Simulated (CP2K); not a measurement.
## Si2Ni under changes of volume

One of the cells (13.166 Å³/atom); the others are scaled copies at fixed shape and fractional positions:

```
Ni Si
1.0
     3.82262    0.00000    0.00000
     1.91131    3.31049    0.00000
     1.91131    1.10350    3.12116
Ni Si
1 2
Direct
  0.00000 0.00000 0.00000
  0.75000 0.75000 0.75000
  0.25000 0.25000 0.25000
```

| Quantity | Value |
| --- | --- |
| Program | CP2K 2026.2 |
| Functional | PBEsol |
| Potentials or basis | GTH_POTENTIALS Ni GTH-PBE-q18; POTENTIAL_UZH Si GTH-PBE-q4; TZVP-MOLOPT-SR-GTH, TZVP-MOLOPT-PBE-GTH basis |
| Density cutoff | 8163 eV |
| k mesh | 9 × 9 × 9 |
| Occupations | fermi-dirac, width 0.05 eV |
| Spin | collinear spin, ferromagnetic start |
| Starting moments | [1.0, 0.0, 0.0] μB |

```tsv
volume (Å³/atom)	energy over the lowest point (meV/atom)	pressure (GPa)
12.376	?	?
12.639	12.46	7.2
12.902	3.44	3.7
13.166	0.00	0.4
13.429	1.61	-2.5
13.692	7.87	-5.2
13.956	18.40	-7.7
```

What does the run at 12.376 Å³/atom give?

Energy over the lowest point 27.56 meV/atom; pressure 11.2 GPa.

Worked out: A Birch-Murnaghan fit of order 3 (a polynomial in V^(-2/3)) to the other rows has its minimum at 13.21 Å³/atom with B0 = V·E''(V) = 153 GPa and B' = 3.6. It gives 27.55 meV/atom at 12.376 Å³/atom, against the run's 27.56, and -dE/dV = 11.2 GPa, against 11.2.

Energies are extrapolated to zero smearing.

Caveats: the potentials were made for another functional, which shifts forces and pressure; the basis of atomic orbitals isn't converged, which shifts pressures, moduli and gaps.

Timing: 7 timed runs behind this (PBEsol single point; inputs of 3 atoms) needed 98 s to 2.4 min of wall time each (median 1.8 min), on one thread of Arm Neoverse V2. Launch command: `OMP_NUM_THREADS=1 cp2k.psmp -i si2ni_eos.inp -o si2ni_eos.out`. The hosts were shared with other jobs, which can slow a run.
